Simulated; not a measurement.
A crystal relaxed with r2SCAN in a plane-wave code has space group P4/nmm:1 (No. 129) and a = 3.833 Å, c = 5.450 Å.

```
atom  site       x       y       z
   Y    2c  0.5000  0.0000  0.7113
  Xx    2b  0.0000  0.0000  0.5000
   F    2a  0.5000  0.5000  0.0000
```

The r2SCAN gap is indirect, 5.59 eV (A–Z (0.51 of the way from A) to Γ), below the direct gap of 5.84 eV at Γ. HSE06 gives an indirect gap of 6.64 eV, from A–Z (0.51 of the way from A) to Γ; the least direct gap is 6.89 eV at Γ. With PBE the valence top lies at A–Z (0.50 of the way from A) and the conduction bottom at Γ, 5.12 eV higher; the smallest vertical gap, at Γ, is 5.36 eV. Meshes: r2SCAN 6×6×6, HSE06 4×4×4, PBE 6×6×6. r2SCAN's ε∞ is 3.4 along x and y, 2.9 along z.

Task: Which element is Xx?
A. Se
B. O
C. S
D. Te

Result: B. Xx is O: YOF (P4/nmm) from a database structure. Y is surrounded by 4 O at 2.24 Å and 4 F at 2.48 Å; O is surrounded by 4 Y at 2.24 Å; F is surrounded by 4 Y at 2.48 Å.

The values are computed, spin-unpolarised, and not measurements.

Where an edge lies off the special points, it is a point of the mesh or the k point where a search put PBE's edge or least direct gap, reused for the other functionals, whose own edges may lie a little apart; PBE's own value is read along its path and can be a few hundredths of an eV high.

The meshes of the hybrids are coarse, so their gaps aren't converged to the digits shown.

Run times: 7 timed runs behind this (inputs of 6 atoms) took 1.7 to 33 s of wall time each (median 9.9 s), on 4 threads of AMD EPYC 9R45 (Zen 5). Of these: PBE band structure, 1.7 s; r2SCAN single point, 2.6 s; PBE relaxation, 5.9 s; r2SCAN relaxation, 9.9 s; HSE06 single point, 33 s. This isn't a like-for-like benchmark. The hosts were shared, and the program was a development build.
